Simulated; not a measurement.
# MnNi3 (Pm-3m): single point with PBE

Aim: the single point of MnNi3 with PBE.

All numbers are computed with an electronic-structure code; they aren't measurements. Logs are shortened: lines on timing, memory, paths and dates and some standing lists are left out, and cuts for length are marked.

### Step 1. Starting point

Symmetry: Pm-3m, No. 221, cubic system. Conventional cell: a = 3.593 Å, b = 3.593 Å, c = 3.593 Å, α = 90.00°, β = 90.00°, γ = 90.00°. Ni (site symmetry 4/mmm) is surrounded by 8 Ni at 2.54 Å and 4 Mn at 2.54 Å. Around Mn (site symmetry m-3m) lie 12 Ni at 2.54 Å.

### Step 2. Single point, PBE, collinear spin, ferromagnetic start

Input file input.yaml:

```yaml
crystal:
  lattice:
    - [3.593, 0.0, 0.0]
    - [0.0, 3.593, 0.0]
    - [0.0, 0.0, 3.593]
  atoms:
    - { symbol: Ni, position: [0.5, 0.5, 0.0], spin: 2.5 }
    - { symbol: Ni, position: [0.5, 0.0, 0.5], spin: 2.5 }
    - { symbol: Ni, position: [0.0, 0.5, 0.5], spin: 2.5 }
    - { symbol: Mn, position: [0.0, 0.0, 0.0], spin: 5.5 }
hamiltonian:
  xc: pbe
  pseudopotentials: { kind: paw }
magnetization:
  spin_polarized: true
kpoints:
  mp_grid: { grid: [7, 7, 7] }
scf:
  occupations: { method: fermi_dirac, width: 0.05 }
output:
  forces: true
  stress: true
  eigenvalues: true
```

Potentials or basis: built-in PAW.

Launch:

```console
> dft run input.yaml --threads 2 --pin off --max-ram 5120MiB --backend cpu --events-out ev --progress --plain --runs-dir out
```

Standard output:

```text
Warning: where an SCF of this run starts from atoms to list the orders of its open shells, Ni (sites 0, 1, 2, from 0) starts with 2.00 μB on its 3d shell, in the place of the 2.50 μB that the deck gives it: its open shells can hold no more by Hund's first rule. To start from spheres of the given moment, type scf.initial_density.shell_occupations: []
Warning: where an SCF of this run starts from atoms to list the orders of its open shells, Mn (site 3, from 0) starts with 5.00 μB on its 3d shell, in the place of the 5.50 μB that the deck gives it: its open shells can hold no more by Hund's first rule. To start from spheres of the given moment, type scf.initial_density.shell_occupations: []
Warning: RAYON_NUM_THREADS=2 ignored (pool sized by the plan → 2); use --threads N
Engine: dft, aarch64-unknown-linux-gnu
Pseudopotentials: kind: paw
Pseudopotential: Ni, paw, valence charge 18, recommended cutoff 420 eV (normal), Ni.paw
Pseudopotential: Mn, paw, valence charge 15, recommended cutoff 420 eV (normal), Mn.paw
Functional definition: PBE
  parameter kappa = 0.804
  parameter beta = 0.06672455060314922
  exchange = pbe_x(kappa = kappa, mu = beta*pi^2/3)
  correlation = pbe_c(beta = beta)
Crystal: 4 atoms, lattice volume = 46.384 Å³
Basis set: ecut = 420 eV, 925 PW (Γ), exchange–correlation on 50×50×50 points (8 copies of the dense FFT grid, shifted against one another)
Bands: 50, of which v1, the nominal top of the filled ones, is band 35 counted from 1 (34 counted from 0)
Symmetry: 48 space group operations
Space group: Pm-3m (ITA 221), of the structure as read, at distance tolerance 3.6e-5 Å
Magnetic group: BNS 221.92 (UNI 1594), of the structure as read, at distance tolerance 3.6e-5 Å
k-points: 20 of 343
Non-local potential: Ni, projectors of the file, l = 0: 3, l = 1: 2, l = 2: 3, l = 3: 1
Non-local potential: Mn, projectors of the file, l = 0: 3, l = 1: 2, l = 2: 3, l = 3: 1
PAW form: soft (Blöchl's): semilocal exchange-correlation on the pseudo side does not see the compensation charge
PAW one-centre angular grid: Ni, 590 points (default); XC on 64 Gauss nodes
PAW one-centre angular grid: Mn, 590 points (default); XC on 64 Gauss nodes
Initial density: superposition of atomic densities (chi_scale 0.1, normalization cell)
Starting moments: Σ|m| = 13 μB on 4 of 4 sites
Initial wavefunctions: pseudopotential atomic-orbital guess
Functional: x = pbe(κ = 0.804, μ = 0.2195149727645171), c = pbe(β = 0.06672455060314922)
[... 16 lines left out ...]
SCF 1 converged in 13 iterations: F = -21418.444018 eV  dr2 = 7.21e-9
SCF converged after 13 iterations
Magnetization: 4.8820 μB (36.9410 up, 32.0590 down)
Absolute magnetization: 5.3607 μB (∫|ρ↑−ρ↓|, with the PAW one-centre terms)
Spin contamination: 0.1757 ħ² per cell (⟨S²⟩ above its minimum at these occupations)
Per-site moments (μB) at R_I (Å): [(0.5732567383336076, 1.048011799231347), (0.5732567383336086, 1.048011799231347), (0.573256738333608, 1.048011799231347), (3.2162057204454815, 1.048011799231347)]
Free energy (F): -21418.444018 eV
Harris-Foulkes:  -21418.444018 eV  (|F-HF|=4.99e-9)
Internal energy: -21418.417895 eV  (E = F + TS)
E sigma→0 (E₀):  -21418.430957 eV
Entropy (-TS):   -0.026124 eV (-6.531 meV/atom)
Fermi energy:    17.237379 eV
--- Per-component energies (eV) ---
  E_band       = -1093.525295
  E_kinetic    = 1148.790638
  E_local      = -12343.703545  (includes V_loc(G=0)·N_el)
  E_nonlocal   = 2150.297164
  E_hartree    = 5149.965003
  E_xc         = -367.401473
  E_vxc        = -472.609779  (∫ρ·V_xc dr)
  E_paw        = -6190.610583  (= ΣΔE_a)
  E_vpaw       = -1876.227030  (= ΣTr[D̂ρ^β])
  E_aug_tail   = 0.001394  (compensation charges beyond the density's cutoff)
  E_ewald      = -10965.756493
  E_smearing   = -0.026124  (= −TS)
  E_closure    = 0.000000  (closes the sum)
  Σ components = -21418.444018   (vs F -21418.444018, Δ=0.00e0)
--- Forces (eV/Å), atoms counted from 1 ---
  atom   1  Ni     0.00000000    -0.00000000    -0.00000000
  atom   2  Ni     0.00000000    -0.00000000     0.00000000
  atom   3  Ni     0.00000000    -0.00000000     0.00000000
  atom   4  Mn     0.00000000     0.00000000     0.00000000
  max |Σ_I F_I| component: 1.38e-28 eV/Å
--- Stress (GPa, compression-positive) ---
       -3.994424       0.000000      -0.000000
       -0.000000      -3.994424       0.000000
        0.000000       0.000000      -3.994424
  P = ⅓ Tr σ = -3.9944 GPa (-39.944 kbar)
--- Band table (eV; the first three rows and the last of 40) ---
  k-point 0 ↑: bands = ["-86.1978", "-86.1729", "-86.1729", "-63.2642", "-46.6246", "-46.6246", "-46.6246", "-46.5555", "-46.5555", "-46.5555", "-46.5080", "-46.5080", "-46.5080", "-32.0029", "-32.0029", "-32.0029", "8.6287", "12.5448", "12.5448", "13.1089", "13.2600", "13.2600", "13.2600", "15.0532", "15.0532", "15.0532", "16.1556", "16.1556", "16.6394", "16.7984", "16.7984", "16.7984", "17.0111", "17.0111", "17.3553", "17.3553", "17.3553", "19.6767", "19.6767", "19.6767", "26.1843", "26.1843", "26.6891", "31.0321", "31.0321", "31.0321", "31.9631", "31.9631", "31.9631", "36.3022"]
  k-point 1 ↑: bands = ["-86.1967", "-86.1739", "-86.1729", "-63.2642", "-46.6213", "-46.6213", "-46.6190", "-46.5564", "-46.5564", "-46.5557", "-46.5139", "-46.5104", "-46.5104", "-32.0044", "-32.0030", "-32.0030", "8.8859", "12.6121", "12.6759", "13.1999", "13.3416", "13.3509", "13.3509", "14.9570", "15.1281", "15.1281", "16.0667", "16.1901", "16.4207", "16.4207", "16.5543", "16.7986", "16.8944", "16.9399", "17.0342", "17.0342", "17.3545", "18.5383", "20.4506", "20.4506", "26.2459", "26.5252", "27.9713", "30.1841", "30.1841", "30.2558", "31.1726", "31.9711", "31.9711", "36.3606"]
  k-point 2 ↑: bands = ["-86.1938", "-86.1769", "-86.1728", "-63.2641", "-46.6129", "-46.6129", "-46.6035", "-46.5593", "-46.5593", "-46.5562", "-46.5301", "-46.5158", "-46.5158", "-32.0077", "-32.0032", "-32.0032", "9.6322", "12.6061", "13.0112", "13.4683", "13.5740", "13.6255", "13.6255", "14.6917", "15.3477", "15.3477", "15.5694", "15.5694", "15.8291", "16.2791", "16.3043", "16.5478", "16.6064", "16.6064", "16.7652", "16.7832", "16.7990", "17.3529", "22.0061", "22.0061", "26.4576", "26.6884", "28.1001", "28.1001", "28.8592", "29.7807", "31.1723", "33.0387", "33.0387", "36.5368"]
  k-point 19 ↓: bands = ["-85.4169", "-85.4156", "-85.4156", "-59.6809", "-45.8892", "-45.8852", "-45.8852", "-45.8832", "-45.7878", "-45.7878", "-45.7870", "-45.7415", "-45.7415", "-28.4991", "-28.4987", "-28.4987", "13.0917", "13.3408", "13.3408", "13.4683", "15.6096", "15.6096", "15.6598", "15.7371", "15.8959", "15.8959", "16.1251", "16.1251", "16.3972", "16.6344", "16.6344", "16.9883", "17.4971", "17.9753", "17.9753", "18.8366", "18.8366", "19.3534", "19.7583", "19.7583", "24.0339", "24.0339", "24.3271", "25.1631", "37.3299", "37.3299", "37.5899", "38.3277", "38.9736", "39.4201"]
```

Run time: 5.2 s. Hardware: 2 threads of Arm Neoverse V2, shared host; peak memory 0.43 GiB.

Results:

| Property | Result |
| --- | --- |
| Free energy | -21418.4440 eV |
| Pressure | -4.0 GPa |
| Band gap on the k mesh | none (metal or under the smearing width) |
| Net moment | 4.88 μB per cell |
| Absolute moment | 5.36 μB per cell |
| Site moments | Ni +0.57; Mn +3.22 μB |

Levels at points of the mesh, in eV from the Fermi level:
Spin up:
| k point | band 35 | band 36 | band 37 | band 38 | band 39 | band 40 |
| --- | --- | --- | --- | --- | --- | --- |
| (0.00, 0.00, 0.00) | 0.12 | 0.12 | 0.12 | 2.44 | 2.44 | 2.44 |
Spin down:
```csv
k point,band 30,band 31,band 32,band 33,band 34,band 35
"(0.00, 0.00, 0.00)",0.46,0.46,0.46,1.97,1.97,2.47
```
